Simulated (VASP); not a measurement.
Crystal: EuMg2Bi2.

```
Bi Eu Mg
1.0
     4.77160    0.00000    0.00000
    -2.38580    4.13233    0.00000
     0.00000    0.00000    7.83650
Bi Eu Mg
2 1 2
Direct
  0.33333 0.66667 0.75008
  0.66667 0.33333 0.24992
  0.00000 0.00000 0.00000
  0.33333 0.66667 0.37240
  0.66667 0.33333 0.62760
```

| Item | Value |
| --- | --- |
| Program | VASP 6.6.1 |
| Task | relaxation of cell and atoms |
| Functional | PBE |
| Potentials or basis | VASP PAW PBE potentials, release 64 (Bi_d, Eu, Mg) |
| Cutoff | 600 eV |
| k mesh | 5 × 5 × 3 |
| Occupations | fermi-dirac, width 0.05 eV |
| Spin | collinear spin, ferromagnetic start |
| Starting moments | [0.0, 0.0, 7.0, 0.0, 0.0] μB |

At the start: pressure 1.0 GPa; volume 30.90 Å³/atom.

Problem. How do energy, volume and symmetry change on relaxing?

Solution. Over 25 steps the energy falls by 4.1 meV/atom and the volume is 31.68 Å³/atom (+2.5 %); space group P-3m1 (No. 164, to 0.05 Å); moment 6.98 μB per cell.

Step by step:
```csv
step,energy change (eV),largest force (eV/Å),pressure (GPa),volume (Å³)
1,0.0000,0.1693,1.05,154.52
2,-0.0173,0.0822,-0.03,159.07
3,-0.0173,0.0769,0.11,159.30
4,-0.0171,0.0690,-0.19,159.77
5,-0.0172,0.0727,-0.30,159.60
6,-0.0173,0.0756,-0.13,159.45
7,-0.0185,0.0630,-0.12,159.27
8,-0.0202,0.0317,-0.06,158.73
9,-0.0206,0.0164,0.03,158.28
10,-0.0206,0.0149,0.00,158.24
11,-0.0206,0.0118,-0.02,158.15
12,-0.0205,0.0066,0.09,157.98
13,-0.0206,0.0098,0.06,158.09
14,-0.0206,0.0109,0.09,158.12
15,-0.0206,0.0114,0.09,158.14
16,-0.0205,0.0087,-0.08,158.83
17,-0.0206,0.0107,0.02,158.37
18,-0.0206,0.0105,0.07,158.48
19,-0.0206,0.0095,0.13,158.65
20,-0.0205,0.0089,-0.08,158.77
21,-0.0206,0.0090,-0.12,158.71
22,-0.0206,0.0091,-0.11,158.68
23,-0.0206,0.0092,-0.10,158.67
24,-0.0206,0.0089,0.07,158.06
25,-0.0206,0.0093,0.01,158.39
```

Final structure:
```
CELL_PARAMETERS angstrom
4.83828 0.00000 0.00000
-2.41914 4.19008 0.00000
0.00000 0.00000 7.81306
ATOMIC_POSITIONS crystal
Bi 0.33333 0.66667 0.75399
Bi 0.66667 0.33333 0.24601
Eu 0.00000 0.00000 0.00000
Mg 0.33333 0.66667 0.37118
Mg 0.66667 0.33333 0.62882
```

Caveat: without U or exact exchange the f levels are misplaced, which can close gaps and shift moments and volumes.

Timing: the PBE cell relaxation behind this (5 atoms in its input) took 32 min on one MPI rank of Intel Xeon 6975P-C (Granite Rapids). Command: `mpirun -np 1 vasp_std > vasp.out`. The host was shared with other jobs, which can slow a run.
